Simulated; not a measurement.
This script for an equation of state with a fit of HfRu, space group Pm-3m with the program, Python API holds a mistake.

The script, `eos_hfru.py`:
```python
"""Energy against volume for HfRu, with a fit."""

import dft as az
import numpy as np

FILLING = "gaussian"
SIGMA = 2.0
FUNCTIONAL = "pbesol"
MAX_ITERATIONS = 95
KGRID = (7, 7, 7)

VECTORS = np.array([
    [3.233, 0.0, 0.0],
    [0.0, 3.233, 0.0],
    [0.0, 0.0, 3.233],
])
SITES = [
    ("Hf", [0.0, 0.0, 0.0]),
    ("Ru", [0.5, 0.5, 0.5]),
]


def crystal_on(cell):
    crystal = az.Crystal(lattice=az.Lattice.of(cell))
    for symbol, position in SITES:
        crystal = crystal.atom(symbol, position)
    return crystal


def main() -> None:
    # scale the volume, keep shape and fractions
    volumes, energies, pressures = [], [], []
    for scale in np.linspace(0.94, 1.06, 7):
        cell = VECTORS * scale ** (1 / 3)
        job = crystal_on(cell).calculation()
        job = job.occupations(FILLING, width=SIGMA)
        job = job.basis(41 * az.Ry)
        job = job.functional(FUNCTIONAL)
        job = job.pseudopotentials("paw")
        job = job.scf(max_iterations=MAX_ITERATIONS)
        job = job.kpoints(*KGRID)
        job = job.stress()
        rep = job.run(threads=1).report
        volumes.append(abs(np.linalg.det(cell)) / len(SITES))
        energies.append(rep["free_energy_ev"] / len(SITES))
        pressures.append(np.trace(rep["stress_gpa"]) / 3)
        print(f"V = {volumes[-1]:8.4f} A^3/atom  F = {energies[-1]:.5f} eV/atom  P = {pressures[-1]:8.3f} GPa")

    # third-order Birch-Murnaghan: a cubic in V^(-2/3)
    x = np.array(volumes) ** (-2 / 3)
    poly = np.polynomial.Polynomial.fit(x, energies, 3).convert()
    roots = poly.deriv().roots()
    x0 = min((r.real for r in roots if abs(r.imag) < 1e-9 and poly.deriv(2)(r.real) > 0), key=lambda r: abs(r - x.mean()))
    v0 = x0 ** -1.5
    b0 = 4 / 9 * poly.deriv(2)(x0) * v0 ** (-7 / 3) * 160.21766
    b1 = 4 + 2 / 3 * x0 * poly.deriv(3)(x0) / poly.deriv(2)(x0)
    print(f"V0 = {v0:.4f} A^3/atom, B0 = {b0:.1f} GPa, dB/dP = {b1:.2f}")


if __name__ == "__main__":
    main()
```

```console
$ python eos_hfru.py
V =  15.8824 A^3/atom  F = -10708.58694 eV/atom  P =   18.314 GPa
V =  16.2203 A^3/atom  F = -10708.62050 eV/atom  P =   13.597 GPa
V =  16.5582 A^3/atom  F = -10708.64463 eV/atom  P =    9.367 GPa
V =  16.8961 A^3/atom  F = -10708.66032 eV/atom  P =    5.573 GPa
V =  17.2340 A^3/atom  F = -10708.66841 eV/atom  P =    2.170 GPa
V =  17.5720 A^3/atom  F = -10708.66972 eV/atom  P =   -0.883 GPa
V =  17.9099 A^3/atom  F = -10708.66491 eV/atom  P =   -3.620 GPa
V0 = 17.4705 A^3/atom, B0 = 154.4 GPa, dB/dP = 4.58
```

The script ran to its end, but the result can't be trusted. Why?

The fault: the smearing width is far too large. Mended:

```diff
--- before
+++ after
@@ -6,3 +6,3 @@
 FILLING = "gaussian"
-SIGMA = 2.0
+SIGMA = 0.1
 FUNCTIONAL = "pbesol"
```

The mended script runs so:

```console
$ python eos_hfru.py
V =  15.8824 A^3/atom  F = -10708.01209 eV/atom  P =    9.496 GPa
V =  16.2203 A^3/atom  F = -10708.02663 eV/atom  P =    4.395 GPa
V =  16.5582 A^3/atom  F = -10708.03105 eV/atom  P =   -0.120 GPa
V =  16.8961 A^3/atom  F = -10708.02644 eV/atom  P =   -4.180 GPa
V =  17.2340 A^3/atom  F = -10708.01367 eV/atom  P =   -7.875 GPa
V =  17.5720 A^3/atom  F = -10707.99345 eV/atom  P =  -11.241 GPa
V =  17.9099 A^3/atom  F = -10707.96648 eV/atom  P =  -14.283 GPa
V0 = 16.5501 A^3/atom, B0 = 210.8 GPa, dB/dP = 3.91
```

Notes:
- Total energies depend on the potentials; only differences at equal settings carry meaning.
- The mesh is modest for a metal, so energies can be off by several to tens of meV an atom and pressures by half a GPa or more; differences at equal mesh fare better.
- Pressure is positive in compression.
- Spin-orbit coupling, which matters for elements this heavy, is left out.
- The structure is a deposited one; some such entries were measured under pressure or heat, so a shift against it needn't be the functional's error alone.
- Finished in 14 s on 1 thread of Intel(R) Xeon(R) Platinum 8488C (Sapphire Rapids), with other jobs on the host, peak memory 0.41 GiB.

(Lines on the test bed's own set-up are left out of the output.)
